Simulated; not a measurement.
# BaBiAu: reading a single point

```xyz
6
Lattice="4.8349 0.0000 0.0000 -2.4175 4.1871 0.0000 0.0000 0.0000 9.1444" Properties=species:S:1:pos:R:3 pbc="T T T"
Bi   -0.0002    2.7916    6.8583
Bi    2.4172    1.3956    2.2861
Au    0.0000    0.0000    0.0000
Au    0.0000    0.0000    4.5722
Ba   -0.0002    2.7916    2.2861
Ba    2.4172    1.3956    6.8583
```

Level: r2SCAN, no spin polarisation; 500 eV; 8×8×4 Γ-centred mesh; fermi-dirac occupations (width 0.1295 eV); the program, fixed geometry.

**At the Fermi level.** It is a metal, with about 2.5 states/eV a cell as the mean within 0.25 eV of the Fermi level, mostly Bi p (61 %) and Au s (12 %).
**Stress.** The pressure is 13.8 GPa (compression positive), so with the atoms held at these fractions the cell would first expand. The principal stresses -7.6, 24.5, 24.5 GPa differ, so its shape would change too.
**Contacts.** Bi–Ba at 2.79 Å: least valence density 0.39 e/Å³ and ELF 0.28 there. Au–Bi at 3.61 Å: least valence density 0.12 e/Å³ and ELF 0.27 there. Au–Ba at 3.61 Å: least valence density 0.08 e/Å³ and ELF 0.07 there. Both are smooth PAW fields, read partly inside the augmentation spheres.
**Formation energy.** 0.59 eV an atom against the elements' usual phases (free molecules for gases, crystals otherwise, with no correction for O₂ or N₂), so at this geometry it isn't bound against them. Relaxing would lower it.

Origin: a database entry at a rescaled volume. Caveats: atoms or cell far from equilibrium.

Cost: the run behind this (6 atoms in its input) took 3.6 min of wall time on one thread (processor not recorded). The program was a development build.
